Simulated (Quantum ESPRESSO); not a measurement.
**NaTiO2: equation of state with LDA**

Crystal: NaTiO2.

```
Ti Na O
1.0
     1.50659    0.86983    5.39905
    -1.50659    0.86983    5.39905
     0.00000   -1.73966    5.39905
Ti Na O
1 1 2
Cartesian
  0.0000 0.0000 8.0986
  0.0000 0.0000 0.0000
  0.0000 0.0000 3.8257
  0.0000 0.0000 12.3714
```

The cell comes from a database or a generator and needn't be the stable form of this composition.

```
Program             : Quantum ESPRESSO 7.5
Task                : equation of state
Functional          : LDA
Potentials or basis : GBRV 1.5 LDA
Cutoff              : 612 eV
Density cutoff      : 4898 eV
k mesh              : 10 × 10 × 10
Occupations         : fermi-dirac, width 0.05 eV
Spin                : no spin polarisation
```

```json
{
 "Equilibrium volume": "10.07 Å³/atom",
 "Bulk modulus at fixed shape and positions": "188 GPa",
 "Pressure derivative of the bulk modulus": "4.4"
}
```

Energy against volume, from the lowest point:
```tsv
volume (Å³/atom)	energy (meV/atom)
9.976	0.00
10.188	0.25
10.401	5.42
10.613	15.00
10.825	28.50
11.038	45.50
11.250	65.63
```

All runs of the series together: 8.3 min on 2 threads of Arm Neoverse V2 (shared host).

Caveat: the cell was scaled at fixed shape and fractional positions, which overstates the stiffness of a crystal with free parameters, most of all of layers and chains.
